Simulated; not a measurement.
## LaPO4, one structure, two calculations

Cell: a Materials Project structure (computed, not necessarily an observed phase).

```cif
data_LaPO4
_symmetry_space_group_name_H-M 'P6_222'
_symmetry_Int_Tables_number 180
_cell_length_a 7.2181
_cell_length_b 7.2181
_cell_length_c 6.4553
_cell_angle_alpha 90.000
_cell_angle_beta 90.000
_cell_angle_gamma 120.000
loop_
_atom_site_label
_atom_site_type_symbol
_atom_site_symmetry_multiplicity
_atom_site_Wyckoff_symbol
_atom_site_fract_x
_atom_site_fract_y
_atom_site_fract_z
La La 3 c 0.0000 0.5000 0.6667
P P 3 d 0.0000 0.5000 0.1667
O O 12 k 0.4475 0.3115 0.9787
```

One atom of each set is listed.

First run. Computed with an electronic-structure code: DFT, PBE, plane waves and PAW, scalar-relativistic, 420 eV cutoff, Γ-centred 4×4×4 k-points, Fermi–Dirac smearing 0.02 eV.

| site | V_zz (10²¹ V/m²) | η |
| --- | --- | --- |
| La | -14.45 | 0.48 |
| P | -0.62 | 0.11 |
| O | 7.39 | 0.20 |

Second run. The same atoms and settings, except that the functional is r2SCAN and the cutoff is 500 eV.

Task: Given the first result, estimate the second.

Result: 

| site | V_zz | η | change of V_zz |
| --- | --- | --- | --- |
| La | -14.74 | 0.47 | -0.29 |
| P | -0.76 | 0.16 | -0.14 |
| O | 7.52 | 0.18 | +0.13 |

The largest change of V_zz is on La, from -14.45 to -14.74. In per cent, |V_zz| changes by +2 on La, +23 on P, +2 on O (all sites that start above 0.5).

Without spin–orbit coupling (the program notes it for La) the gradients can shift by some per cent, and by up to a factor of two, as the program warns.
For the first run: The largest force is 0.8 eV/Å, so the atoms aren't at the calculated equilibrium and relaxing them would move these values.

Timing: of two timed runs behind this (inputs of 18 atoms), the shorter needed 20 s of wall time and the longer 36 s, on one thread of Intel Xeon 6975P-C (Granite Rapids). Launch command: `dft run input.yaml --threads 1 --pin off --max-ram 2560MiB --backend cpu --events-out ev --progress --plain --runs-dir out`. The hosts were shared, and the program was a development build.
